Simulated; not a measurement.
CuNi (P-6m2); field of 3000 T on the spins.

```
Cu Ni
1.0
     2.47156    0.00000    0.00000
    -1.23578    2.14044    0.00000
     0.00000    0.00000    4.09997
Cu Ni
1 1
Direct
  0.00000 0.00000 0.50000
  0.66667 0.33333 0.00000
```

The geometry is a structure from the Materials Project, held fixed and not relaxed.

Settings: PBE, 15×15×8 k mesh, Fermi–Dirac smearing of 0.05 eV. PAW means the program on its default frozen-core files. Site moments are integrated in spheres about the atoms. Start moments (μB): Cu1 0.05, Ni2 0.05.

The self-consistent cycle went as follows.

```json
{"iteration": "1", "Harris–Foulkes energy less the last (meV)": "-5667.691", "density residual (eV)": "7.4e+01", "M (μB)": "0.3786", "∫|m| (μB)": "0.3786"}
{"iteration": "2", "Harris–Foulkes energy less the last (meV)": "-3397.102", "density residual (eV)": "1.5e+01", "M (μB)": "0.2869", "∫|m| (μB)": "0.2869"}
{"iteration": "3", "Harris–Foulkes energy less the last (meV)": "-214.099", "density residual (eV)": "6.9e-01", "M (μB)": "0.3107", "∫|m| (μB)": "0.3107"}
{"iteration": "4", "Harris–Foulkes energy less the last (meV)": "2.928", "density residual (eV)": "9.0e-02", "M (μB)": "0.3782", "∫|m| (μB)": "0.3782"}
{"iteration": "5", "Harris–Foulkes energy less the last (meV)": "31.315", "density residual (eV)": "5.6e-02", "M (μB)": "0.3759", "∫|m| (μB)": "0.3776"}
{"iteration": "6", "Harris–Foulkes energy less the last (meV)": "6.736", "density residual (eV)": "1.2e-01", "M (μB)": "0.4090", "∫|m| (μB)": "0.4130"}
{"iteration": "7", "Harris–Foulkes energy less the last (meV)": "6.579", "density residual (eV)": "3.3e-02", "M (μB)": "0.4120", "∫|m| (μB)": "0.4200"}
{"iteration": "8", "Harris–Foulkes energy less the last (meV)": "4.273", "density residual (eV)": "2.1e-03", "M (μB)": "0.4146", "∫|m| (μB)": "0.4265"}
{"iteration": "9", "Harris–Foulkes energy less the last (meV)": "3.150", "density residual (eV)": "1.2e-03", "M (μB)": "0.4231", "∫|m| (μB)": "0.4381"}
{"iteration": "10", "Harris–Foulkes energy less the last (meV)": "2.005", "density residual (eV)": "4.3e-03", "M (μB)": "0.4229", "∫|m| (μB)": "0.4415"}
{"iteration": "11", "Harris–Foulkes energy less the last (meV)": "-9.177", "density residual (eV)": "1.3e-01", "M (μB)": "0.4735", "∫|m| (μB)": "0.4911"}
{"iteration": "12", "Harris–Foulkes energy less the last (meV)": "1.314", "density residual (eV)": "5.3e-04", "M (μB)": "0.4378", "∫|m| (μB)": "0.4605"}
{"iteration": "13", "Harris–Foulkes energy less the last (meV)": "0.071", "density residual (eV)": "4.2e-05", "M (μB)": "0.4757", "∫|m| (μB)": "0.5082"}
{"iteration": "14", "Harris–Foulkes energy less the last (meV)": "-0.004", "density residual (eV)": "1.1e-04", "M (μB)": "0.4856", "∫|m| (μB)": "0.5204"}
{"iteration": "15", "Harris–Foulkes energy less the last (meV)": "-0.004", "density residual (eV)": "3.0e-05", "M (μB)": "0.4897", "∫|m| (μB)": "0.5253"}
{"iteration": "16", "Harris–Foulkes energy less the last (meV)": "0.002", "density residual (eV)": "2.3e-06", "M (μB)": "0.4900", "∫|m| (μB)": "0.5257"}
{"iteration": "17", "Harris–Foulkes energy less the last (meV)": "0.000", "density residual (eV)": "4.8e-08", "M (μB)": "0.4899", "∫|m| (μB)": "0.5256"}
{"iteration": "18", "Harris–Foulkes energy less the last (meV)": "0.000", "density residual (eV)": "5.8e-08", "M (μB)": "0.4899", "∫|m| (μB)": "0.5255"}
{"iteration": "19", "Harris–Foulkes energy less the last (meV)": "0.000", "density residual (eV)": "1.1e-07", "M (μB)": "0.4900", "∫|m| (μB)": "0.5256"}
{"iteration": "20", "Harris–Foulkes energy less the last (meV)": "0.000", "density residual (eV)": "6.0e-09", "M (μB)": "0.4899", "∫|m| (μB)": "0.5256"}
{"iteration": "21", "Harris–Foulkes energy less the last (meV)": "0.000", "density residual (eV)": "3.1e-09", "M (μB)": "0.4899", "∫|m| (μB)": "0.5256"}
{"iteration": "22", "Harris–Foulkes energy less the last (meV)": "0.000", "density residual (eV)": "2.5e-11", "M (μB)": "0.4899", "∫|m| (μB)": "0.5256"}
```

Site moments (μB): Cu1 0.02, Ni2 0.48. Cell moment 0.49 μB.

The runs typed with the search for lower states off end where their start leads. These are results for the start and cell typed. The real compound can order otherwise, in a larger cell, or not at all, since semilocal functionals at zero temperature often overstate magnetism.

The run behind this (2 atoms in its input) took 34 s on one thread of Arm Neoverse V1, with a peak memory of 0.41 GiB. Command: `dft run input.yaml --threads 1 --pin off --max-ram 3072MiB --backend cpu --events-out ev --progress --plain --runs-dir out`. The host was shared, and the program was a development build.
